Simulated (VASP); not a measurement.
Runs of VASP 6.6.1 on HgS. It takes space group F-43m (No. 216, cubic). The conventional cell has a = 5.852 Å, b = 5.852 Å, c = 5.852 Å, α = 90.00°, β = 90.00°, γ = 90.00°. Hg (site symmetry -43m) is surrounded by 4 S at 2.53 Å. S (site symmetry -43m) is surrounded by 4 Hg at 2.53 Å. Measurements of this composition are mostly on another form, of space group No. 152.

```tsv
task	level	potentials or basis	cell	k mesh	smearing	grid for exact exchange (PRECFOCK)	exchange at q = 0	mesh quality	gap on the mesh (eV)	pressure (GPa)
single point	HSE03+TS	VASP PAW PBE potentials, release 64 (Hg, S)	volume scaled by 0.92	4 × 4 × 4	gaussian 0.01 eV	Fast	-	coarse	(b)	(a)
band structure	r2SCAN50	VASP PAW PBE potentials, release 64 (Hg, S)	as given	4 × 4 × 4	fermi-dirac 0.05 eV	Fast	default	coarse	-	0.4
single point	LDA	VASP PAW LDA potentials, release 64 (Hg, S)	as given	8 × 8 × 8	gaussian 0.1 eV	-	-	not flagged	none	-0.8
single point	LDA	VASP PAW LDA potentials, release 64 (Hg, S)	atoms moved at random, drawn with an rms of 0.15 Å	8 × 8 × 8	tetrahedron	-	-	not flagged	none	-0.7
single point	PBE	VASP PAW PBE potentials, release 64 (Hg, S)	as given	8 × 8 × 8	gaussian 0.022 eV	-	-	not flagged	none	4.6
```

Alike in all rows: no spin polarisation; cutoff (eV) 520.

Task: Estimate the missing entries.

Result: (a) 9.2; (b) 0.41.

Caveats: some runs use coarse meshes; the PAW data sets were made with another functional, which shifts forces and pressure a little (some runs); spin-orbit coupling is left out, which moves the levels of the heavy elements (some runs); an unscreened hybrid on a path of extra k points without a Coulomb cutoff has errors near the mesh points, so the bands along the path aren't reliable (some runs); tetrahedron occupations give inexact forces and stress in metals (some runs).

A k mesh can miss the band edges, and the runs leave out spin-orbit coupling on Hg.

A gap of «none» marks a metal or a gap under the smearing width.

Timing: 5 timed runs behind this (inputs of 2 atoms) took 8.6 s to 11 min of wall time each (median 2.2 min), on one MPI rank of Intel Xeon 6975P-C (Granite Rapids) or Intel Xeon Platinum 8375C (Ice Lake). Of these: PBE single point, 8.6 s; LDA single point (2 runs), 13 s to 2.2 min each; r2SCAN50 band structure, 11 min. Launch command of the longest: `mpirun -np 1 vasp_std > vasp.out`. The times give a sense of scale, and aren't a controlled comparison. The hosts were shared with other jobs, which can slow a run.
